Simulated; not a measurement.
Crystal: CSO.

```
S O C
1.0
     2.60072   -3.62786    0.00000
     2.60072    3.62786    0.00000
    -0.93099    0.00000    4.14162
S O C
1 1 1
Cartesian
  0.6916 0.0000 4.1354
  3.6703 0.0000 1.8075
  2.7876 0.0000 1.0286
```

The cell comes from a database or a generator and needn't be the stable form of this composition.

Base run:

* Program: an electronic-structure code
* Functional: PBEsol
* Potentials or basis: all-electron LAPW, scalar-relativistic
* Cutoff: 786 eV (chosen from the basis error)
* Basis error allowed: 0.002 eV/atom
* k mesh: 7 × 7 × 7
* Occupations: fermi-dirac, width 0.05 eV
* Spin: no spin polarisation

Its results: band gap on the k mesh 4.91 eV, indirect (least direct gap 4.98 eV); pressure -0.7 GPa; largest force 1.015 eV/Å.

**Question.** After a change of settings the same cell gave: band gap on the k mesh 4.78 eV, indirect (least direct gap 4.86 eV); pressure -2.2 GPa; largest force 1.404 eV/Å. Which change was it?
A. functional from PBEsol to r2SCAN
B. basis error allowed from 0.002 eV/atom to 0.001 eV/atom
C. functional from PBEsol to LDA

**Answer.** C.

LDA binds more tightly than PBEsol, so the same cell stands under less pressure.

Caveats: forces of over 1 eV/Å show positions far from the minimum, so gaps and moduli don't describe the material at rest.

Wall-clock times with 3 atoms in the input: PBEsol single point, 1.8 min; PBEsol band structure, 4.1 min; r2SCAN band structure, 4.8 min; LDA band structure, 4.9 min. They ran on 2 threads of AMD EPYC 7R43 (Zen 3) or Intel Xeon Platinum 8488C (Sapphire Rapids). This isn't a like-for-like benchmark. The hosts were shared with other jobs. The program was a development build.
